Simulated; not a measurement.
Geometry optimisation: input, command and trajectory.

```yaml
crystal:
  lattice:
    - [4.4330884898, 0.0, 0.0]
    - [0.0, 4.4330884898, 0.0]
    - [0.0, 0.0, 2.9828570245]
  atoms:
    - { symbol: Ni, position: [0.5, 0.5, 0.5], spin: 1.92 }
    - { symbol: Ni, position: [0.0, 0.0, 0.0], spin: 1.92 }
    - { symbol: F, position: [0.6969470473, 0.6969470473, 0.0] }
    - { symbol: F, position: [0.8030529527, 0.1969470473, 0.5] }
    - { symbol: F, position: [0.3030529527, 0.3030529527, 0.0] }
    - { symbol: F, position: [0.1969470473, 0.8030529527, 0.5] }
basis:
  ecutwfc: 420
kpoints:
  mp_grid: { grid: [6, 6, 8] }
hamiltonian:
  xc: pbe
  hubbard: { sites: [{ species: Ni, l: d, u_eff: 6.2 }] }
scf:
  occupations: { method: gaussian, width: 0.02 }
output:
  forces: true
  stress: true
  eigenvalues: true
  populations: true
magnetization:
  spin_polarized: true
relax:
  adjacent_minimum: "off"
  f_tol: 0.008
  max_steps: 50
  cell: { stress_tol: 0.08, p_target: 30.0 }
```

```bash
dft run input.yaml --threads 1 --pin off --max-ram 2560MiB --backend cpu --events-out ev --progress --plain --runs-dir out
```

Method: DFT PBE+U, scalar-relativistic, plane waves, PAW.

Of 6 frames 5 are shown, positions in Å and forces in eV/Å; the SCF threshold varies from step to step. Steps run on the plane waves of an earlier cell, with a Pulay correction in the pressure. The basis is chosen afresh for the last frame, the zero of the energies, and at times for earlier ones too; energy and pressure step there, also at an unchanged geometry. The relaxation lowers the enthalpy F + PV at the target pressure, so the free energy itself can rise.

```xyz
6
Lattice="4.4331 0.0000 0.0000 0.0000 4.4331 0.0000 0.0000 0.0000 2.9829" Properties=species:S:1:pos:R:3:forces:R:3 pbc="T T T" step=1 free_energy_over_end_meV_per_atom=8.81 pressure_GPa=31.31
Ni    2.2165    2.2165    1.4914    0.0000    0.0000    0.0000
Ni    0.0000    0.0000    0.0000    0.0000    0.0000    0.0000
F     3.0896    3.0896    0.0000    0.0764    0.0764    0.0000
F     3.5600    0.8731    1.4914   -0.0764    0.0764    0.0000
F     1.3435    1.3435    0.0000   -0.0764   -0.0764    0.0000
F     0.8731    3.5600    1.4914    0.0764   -0.0764    0.0000
6
Lattice="4.4307 0.0000 0.0000 0.0000 4.4307 0.0000 0.0000 0.0000 2.9941" Properties=species:S:1:pos:R:3:forces:R:3 pbc="T T T" step=2 free_energy_over_end_meV_per_atom=3.50 pressure_GPa=30.55
Ni    2.2154    2.2154    1.4971    0.0000    0.0000    0.0000
Ni    0.0000    0.0000    0.0000    0.0000    0.0000    0.0000
F     3.0877    3.0877    0.0000    0.0515    0.0515    0.0000
F     3.5584    0.8723    1.4971   -0.0515    0.0515    0.0000
F     1.3431    1.3431    0.0000   -0.0515   -0.0515    0.0000
F     0.8723    3.5584    1.4971    0.0515   -0.0515    0.0000
6
Lattice="4.4194 0.0000 0.0000 0.0000 4.4194 0.0000 0.0000 0.0000 3.0135" Properties=species:S:1:pos:R:3:forces:R:3 pbc="T T T" step=3 free_energy_over_end_meV_per_atom=0.74 pressure_GPa=30.02
Ni    2.2097    2.2097    1.5068    0.0000    0.0000    0.0000
Ni    0.0000    0.0000    0.0000    0.0000    0.0000    0.0000
F     3.0795    3.0795    0.0000   -0.0037   -0.0037    0.0000
F     3.5497    0.8698    1.5068    0.0037   -0.0037    0.0000
F     1.3400    1.3400    0.0000    0.0037    0.0037    0.0000
F     0.8698    3.5497    1.5068   -0.0037    0.0037    0.0000
6
Lattice="4.4194 0.0000 0.0000 0.0000 4.4194 0.0000 0.0000 0.0000 3.0135" Properties=species:S:1:pos:R:3:forces:R:3 pbc="T T T" step=4 free_energy_over_end_meV_per_atom=0.53 pressure_GPa=30.07
Ni    2.2097    2.2097    1.5068    0.0000    0.0000    0.0000
Ni    0.0000    0.0000    0.0000    0.0000    0.0000    0.0000
F     3.0795    3.0795    0.0000   -0.0038   -0.0038    0.0000
F     3.5497    0.8698    1.5068    0.0038   -0.0038    0.0000
F     1.3400    1.3400    0.0000    0.0038    0.0038    0.0000
F     0.8698    3.5497    1.5068   -0.0038    0.0038    0.0000
6
Lattice="4.4179 0.0000 0.0000 0.0000 4.4179 0.0000 0.0000 0.0000 3.0165" Properties=species:S:1:pos:R:3:forces:R:3 pbc="T T T" step=6 free_energy_over_end_meV_per_atom=0.00 pressure_GPa=29.98
Ni    2.2090    2.2090    1.5082    0.0000    0.0000    0.0000
Ni    0.0000    0.0000    0.0000    0.0000    0.0000    0.0000
F     3.0779    3.0779    0.0000   -0.0010   -0.0010    0.0000
F     3.5490    0.8689    1.5082    0.0010   -0.0010    0.0000
F     1.3400    1.3400    0.0000    0.0010    0.0010    0.0000
F     0.8689    3.5490    1.5082   -0.0010    0.0010    0.0000
```

It took 2.3 min on 1 thread of Arm Neoverse V1, with other jobs on the host, peak memory 0.56 GiB.

The state reached may not be the lowest one. The program reads another magnetic order as possibly lower. Moments started parallel, and an antiferromagnetic order may lie lower.